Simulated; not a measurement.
# ZrTiN2 (R-3m): a series of runs

The runs below take ZrTiN2 through band structure, single point, equation of state, with LDA, r2SCAN.

All numbers are computed with an electronic-structure code; they aren't measurements. Logs are shortened: lines on timing, memory, paths and dates and some standing lists are left out, and cuts for length are marked.

## Step 1: The structure

It takes space group R-3m (No. 166, trigonal). The conventional cell has a = 3.148 Å, b = 3.148 Å, c = 15.354 Å, α = 90.00°, β = 90.00°, γ = 120.00°. Around Zr (site symmetry -3m) lie 6 N at 2.28 Å. Ti (site symmetry -3m) is surrounded by 6 N at 2.17 Å. N (site symmetry 3m) is surrounded by 3 Ti at 2.17 Å and 3 Zr at 2.28 Å.

The cell comes from a database or a generator and needn't be the stable form of this composition.

## Step 2: Band structure, LDA

Input file input.yaml:

```yaml
crystal:
  lattice:
    - [1.5739121241, 0.9086985885, 5.1181518042]
    - [-1.5739121241, 0.9086985885, 5.1181518042]
    - [0.0, -1.8173971771, 5.1181518042]
  atoms:
    - { symbol: Zr, position: [0.5, 0.5, 0.5] }
    - { symbol: Ti, position: [0.0, 0.0, 0.0] }
    - { symbol: "N", position: [0.256326, 0.256326, 0.256326] }
    - { symbol: "N", position: [0.743674, 0.743674, 0.743674] }
hamiltonian:
  xc: lda
  pseudopotentials: { kind: paw }
kpoints:
  mp_grid: { grid: [10, 10, 10] }
  band_path:
    path:
      - [[0.0, 0.0, 0.0], [0.5, 0.0, 0.0], [0.5, 0.1876813148, -0.1876813148]]
      - [[0.8123186852, 0.5, 0.1876813148], [0.5, 0.5, 0.5], [0.0, 0.0, 0.0], [0.3438406574, 0.0, -0.3438406574]]
      - [[0.6561593426, 0.3438406574, 0.0], [0.5, 0.5, 0.0], [0.6561593426, 0.6561593426, 0.1876813148], [0.5, 0.5, 0.5]]
      - [[0.5, 0.0, 0.0], [0.8123186852, 0.3438406574, 0.3438406574]]
    npoints: 14
scf:
  occupations: { method: fermi_dirac, width: 0.05 }
  n_extra_bands: 10
output:
  forces: true
  stress: true
  eigenvalues: true
  fatbands: true
```

Potentials or basis: built-in PAW.

The run is started by

```
dft run input.yaml --threads 2 --pin off --max-ram 5632MiB --backend cpu --events-out ev --progress --plain --runs-dir out
```

What it wrote:

```text
Warning: RAYON_NUM_THREADS=2 ignored (pool sized by the plan → 2); use --threads N
basis.fft_grid_basis auto: the FFT boxes are laid along the combinations [[1, 0, -1], [0, 1, -1], [0, 0, 1]] of the cell's own vectors, 3.148, 3.148 and 5.431 Å long. The dense box has 24×24×40 points. Along the cell's own vectors, as sized, it would have 40×40×40, 2.78 times as many. Of the 12 symmetry operations that the crystal satisfies within crystal.symmetry.tolerance (time reversal apart; of a slab, those that keep its plane) the dense box along the cell's own vectors carries 12, and the one as laid loses 8 of those. basis.fft_grid_basis: typed keeps the cell's own vectors: state it where this run's energies or levels are differenced outside the engine with another run's, or held beside a run that keeps those vectors.
scf.n_extra_bands = 10 over 17 filled bands (N_el = 34.0): the run solves 27 bands
Engine: dft, x86_64-unknown-linux-gnu
Pseudopotentials: kind: paw
Pseudopotential: Zr, paw, valence charge 12, recommended cutoff 420 eV (normal), Zr.paw
Pseudopotential: Ti, paw, valence charge 12, recommended cutoff 420 eV (normal), Ti.paw
Pseudopotential: N, paw, valence charge 5, recommended cutoff 420 eV (normal), N.paw
Functional definition: SPW92
  exchange = slater_x
  correlation = pw_c
Crystal: 4 atoms, lattice volume = 43.920 Å³
Basis set: ecut = 420 eV, 845 PW (Γ), FFT grids on a1−a3, a2−a3, a3
Bands: 27, of which v1, the nominal top of the filled ones, is band 17 counted from 1 (16 counted from 0)
Symmetry: 12 space group operations
Space group: R-3m (ITA 166), of the structure as read, at distance tolerance 3.5e-5 Å
k-points: 116 of 1000
Non-local potential: Zr, projectors of the file, l = 0: 3, l = 1: 2, l = 2: 2, l = 3: 2
Non-local potential: Ti, projectors of the file, l = 0: 3, l = 1: 2, l = 2: 3, l = 3: 1
Non-local potential: N, projectors of the file, l = 0: 2, l = 1: 2, l = 2: 1
PAW form: soft (Blöchl's): semilocal exchange-correlation on the pseudo side does not see the compensation charge
PAW frozen core: Zr, regenerated for the run's functional, and the local potential with it (the file was generated under x = pbe(κ = 0.804, μ = 0.2195149727645171), c = pbe(β = 0.06672455060314922))
PAW frozen core: Ti, regenerated for the run's functional, and the local potential with it (the file was generated under x = pbe(κ = 0.804, μ = 0.2195149727645171), c = pbe(β = 0.06672455060314922))
PAW frozen core: N, regenerated for the run's functional, and the local potential with it (the file was generated under x = pbe(κ = 0.804, μ = 0.2195149727645171), c = pbe(β = 0.06672455060314922))
PAW one-centre angular grid: Zr, 590 points (default); XC on 64 Gauss nodes
PAW one-centre angular grid: Ti, 590 points (default); XC on 64 Gauss nodes
PAW one-centre angular grid: N, 110 points (default); XC on 64 Gauss nodes
Initial density: superposition of atomic densities (neutral atoms: chi_scale 0, normalization atom), corrected by the library's trained network
Initial wavefunctions: pseudopotential atomic-orbital guess
Functional: x = slater, c = lda
SCF iter   1: F=—  HF=-7283.205880 eV  |F-HF|=—  |Δ(HF+E_count)|=         —  Δρ=1.10e-2  dr2=5.77e-2  ethr=1.77e-3  ⟨swp⟩=5.1  Hψ=11863  notcnv=0  defer=82
preconditioner: auto → Kerker (q_TF=auto, 2.614 Å⁻¹)  [metal: Δε(μ)=0.049 eV  Ē_g=10.224 eV  σ=0.050 eV  W_gap=0.24  n_scr=16 (ndim 8)  ℏωp=23.8 eV  f_vac=0.000  D(μ)=1.28/eV (n_scr^D=2)]
SCF iter   2: F=—  HF=-7283.196596 eV  |F-HF|=—  |Δ(HF+E_count)|=   9.28e-3  Δρ=5.72e-3  dr2=1.66e-2  ethr=1.70e-4  ⟨swp⟩=2.0  Hψ=4732  notcnv=0  defer=211
SCF iter   3: F=—  HF=-7283.193234 eV  |F-HF|=—  |Δ(HF+E_count)|=   3.36e-3  Δρ=8.17e-4  dr2=2.86e-4  ethr=4.89e-5  ⟨swp⟩=2.0  Hψ=3579  notcnv=0  defer=211
SCF iter   4: F=—  HF=-7283.193154 eV  |F-HF|=—  |Δ(HF+E_count)|=   8.08e-5  Δρ=1.19e-4  dr2=7.31e-6  ethr=8.41e-7  ⟨swp⟩=2.0  Hψ=3441  notcnv=0  defer=211
SCF iter   5: F=—  HF=-7283.193151 eV  |F-HF|=—  |Δ(HF+E_count)|=   2.97e-6  Δρ=2.54e-5  dr2=5.22e-7  ethr=2.15e-8  ⟨swp⟩=2.3  Hψ=4032  notcnv=0  defer=211
SCF iter   6: F=-7283.193151 eV  HF=-7283.193151 eV  |F-HF|=2.94e-8  |Δ(HF+E_count)|=   7.91e-8  Δρ=5.23e-6  dr2=3.54e-8  ethr=2.94e-10  ⟨swp⟩=7.9  Hψ=11105  notcnv=0
SCF 1 converged in 6 iterations: F = -7283.193151 eV  dr2 = 3.54e-8
NSCF: frozen V_eff on 130 k-points
SCF converged after 6 iterations
Free energy (F): -7283.193151 eV
Harris-Foulkes:  -7283.193151 eV  (|F-HF|=2.94e-8)
Internal energy: -7283.181542 eV  (E = F + TS)
E sigma→0 (E₀):  -7283.187346 eV
Entropy (-TS):   -0.011608 eV (-2.902 meV/atom)
Fermi energy:    16.692767 eV
--- Per-component energies (eV) ---
  E_band       = -133.942618
  E_kinetic    = 869.991747
  E_local      = -1466.085267  (includes V_loc(G=0)·N_el)
  E_nonlocal   = 185.016857
  E_hartree    = 519.212251
  E_xc         = -379.775723
  E_vxc        = -469.105293  (∫ρ·V_xc dr)
  E_paw        = -4082.130258  (= ΣΔE_a)
  E_vpaw       = -292.186078  (= ΣTr[D̂ρ^β])
  E_aug_tail   = 0.000276  (compensation charges beyond the density's cutoff)
  E_ewald      = -2930.267866
  E_core_change = 0.856439  (= ΣΔE_core)
  E_smearing   = -0.011608  (= −TS)
  E_closure    = -0.000000  (closes the sum)
  Σ components = -7283.193151   (vs F -7283.193151, Δ=0.00e0)
--- Forces (eV/Å), atoms counted from 1 ---
  atom   1  Zr    -0.00000000     0.00000000     0.00000000
  atom   2  Ti     0.00000000     0.00000000     0.00000000
  atom   3  N      0.00000000     0.00000000    -0.21787267
  atom   4  N     -0.00000000    -0.00000000     0.21787267
  max |Σ_I F_I| component: 2.78e-17 eV/Å
--- Stress (GPa, compression-positive) ---
      -16.050211       0.000000      -0.000000
        0.000000     -16.050211      -0.000000
       -0.000000      -0.000000     -15.505415
  P = ⅓ Tr σ = -15.8686 GPa (-158.686 kbar)
--- Band table (eV; the first three rows and the last of 116) ---
  k-point 0: bands = ["-40.5501", "-32.5737", "-17.1785", "-16.9905", "-16.9905", "-10.9152", "-10.2571", "-10.2571", "0.4250", "2.8508", "9.0557", "11.2642", "11.2642", "14.4451", "14.4451", "14.5225", "16.1807", "16.1807", "16.2072", "17.6533", "17.6533", "19.1017", "19.2071", "19.2071", "20.8977", "21.9193", "23.2818"]
  k-point 1: bands = ["-40.5465", "-32.5613", "-17.1705", "-17.0214", "-16.9972", "-10.8936", "-10.3706", "-10.2798", "0.6011", "2.7251", "9.3004", "11.3528", "11.3690", "13.4546", "14.0535", "14.0547", "16.1161", "16.6281", "16.6712", "17.8823", "18.2533", "19.0185", "19.0889", "19.1863", "21.3536", "22.1717", "23.2122"]
  k-point 2: bands = ["-40.5371", "-32.5284", "-17.1499", "-17.1010", "-17.0145", "-10.8365", "-10.6556", "-10.3387", "1.0469", "2.4530", "9.8668", "11.5640", "11.5741", "11.9572", "13.2650", "13.4217", "15.9598", "17.3740", "17.5163", "18.0142", "18.4479", "18.9661", "19.3270", "19.7355", "21.7091", "22.7609", "23.0273"]
  k-point 115: bands = ["-40.5499", "-32.5747", "-17.1609", "-16.9905", "-16.9905", "-10.9698", "-10.2578", "-10.2578", "1.5008", "1.5638", "11.2508", "11.3812", "12.2446", "12.2446", "12.5168", "12.5168", "17.0215", "17.0215", "17.2218", "17.4776", "18.0114", "18.0114", "20.0960", "20.0960", "21.4231", "21.4231", "22.1515"]
```

bands.tsv:

```text
# k_distance	band_0	band_1	band_2	band_3	band_4	band_5	band_6	band_7	band_8	band_9	band_10	band_11	band_12	band_13	band_14	band_15	band_16	band_17	band_18	band_19	band_20	band_21	band_22	band_23	band_24	band_25	band_26
[... 151 lines left out ...]
7.459137	-57.205434	-49.134817	-34.000005	-33.791564	-33.752066	-28.018197	-27.357615	-27.178153	-15.211262	-14.048512	-7.428075	-5.643949	-5.267636	-4.909444	-3.784214	-3.326203	-2.363349	1.510012	1.562659	1.970756	2.500739	3.753082	4.199832	4.321078	5.823125	6.705465	7.093965
7.488824	-57.205485	-49.134986	-33.999933	-33.792041	-33.752017	-28.015783	-27.356975	-27.177676	-15.228366	-14.029286	-7.481173	-5.603686	-5.297603	-4.921023	-3.666713	-3.270857	-2.494899	1.500598	1.606590	2.047255	2.433168	3.740049	4.194437	4.325953	5.781323	6.774299	7.040330
```

It took 3.1 s on 2 threads of Intel Xeon 6975P-C (Granite Rapids), shared host; peak memory 0.44 GiB.

What came out:

- Free energy: -7283.1932 eV
- Pressure: -15.9 GPa
- Largest force: 0.218 eV/Å
- Band gap on the k mesh: none (metal or under the smearing width)

Forces in eV/Å, atoms in the order of the input:
```
Zr   0.000  0.000  0.000
Ti   0.000  0.000  0.000
N    0.000  0.000 -0.218
N    0.000  0.000  0.218
```

Levels at the corners of the path, in eV from the Fermi level:
```csv
point,band 15,band 16,band 17,band 18,band 19,band 20
Γ,-2.25,-2.17,-0.51,-0.51,-0.49,0.96
L,-4.44,-4.29,-0.43,-0.34,1.60,1.80
B1,-4.56,-4.45,0.06,0.55,1.40,2.64
B,-4.56,-4.45,0.06,0.55,1.40,2.64
Z,-4.18,-4.18,0.33,0.33,0.53,0.78
Γ,-2.25,-2.17,-0.51,-0.51,-0.49,0.96
X,-4.73,-4.41,0.09,0.98,1.12,2.58
Q,-4.73,-4.41,0.09,0.98,1.12,2.58
F,-3.20,-3.13,-3.02,1.50,1.72,2.31
P1,-3.67,-3.27,-2.49,1.50,1.61,2.05
Z,-4.18,-4.18,0.33,0.33,0.53,0.78
L,-4.44,-4.29,-0.43,-0.34,1.60,1.80
P,-3.67,-3.27,-2.49,1.50,1.61,2.05
```

Caveat: the pressure holds a Pulay correction of +0.6 GPa for the finite cutoff; the PAW data sets come from PBE, with cores solved anew for the run's functional, which leaves a small shift of forces and pressure.

## Step 3: Single point, LDA, 10.32 Å³/atom (volume scaled by 0.94)

Input file input.yaml:

```yaml
crystal:
  lattice:
    - [1.5417824531, 0.8901485143, 5.0136704097]
    - [-1.5417824531, 0.8901485143, 5.0136704097]
    - [0.0, -1.7802970287, 5.0136704097]
  atoms:
    - { symbol: Zr, position: [0.5, 0.5, 0.5] }
    - { symbol: Ti, position: [0.0, 0.0, 0.0] }
    - { symbol: "N", position: [0.256326, 0.256326, 0.256326] }
    - { symbol: "N", position: [0.743674, 0.743674, 0.743674] }
hamiltonian:
  xc: lda
  pseudopotentials: { kind: paw }
kpoints:
  mp_grid: { grid: [10, 10, 10] }
scf:
  occupations: { method: fermi_dirac, width: 0.05 }
output:
  forces: true
  stress: true
  eigenvalues: true
```

Potentials or basis: built-in PAW.

The run is started by

```
dft run input.yaml --threads 2 --pin off --max-ram 5632MiB --backend cpu --events-out ev --progress --plain --runs-dir out
```

Wall time 1.4 s (2 threads of Intel Xeon 6975P-C (Granite Rapids), shared host); peak memory 0.41 GiB.

The run converged. Its results:

* Free energy: -7283.3287 eV
* Pressure: 0.3 GPa
* Largest force: 0.061 eV/Å
* Band gap on the k mesh: none (metal or under the smearing width)

Caveat: the pressure holds a Pulay correction of +0.6 GPa for the finite cutoff; the PAW data sets come from PBE, with cores solved anew for the run's functional, which leaves a small shift of forces and pressure.

[end of part 1 of 2]
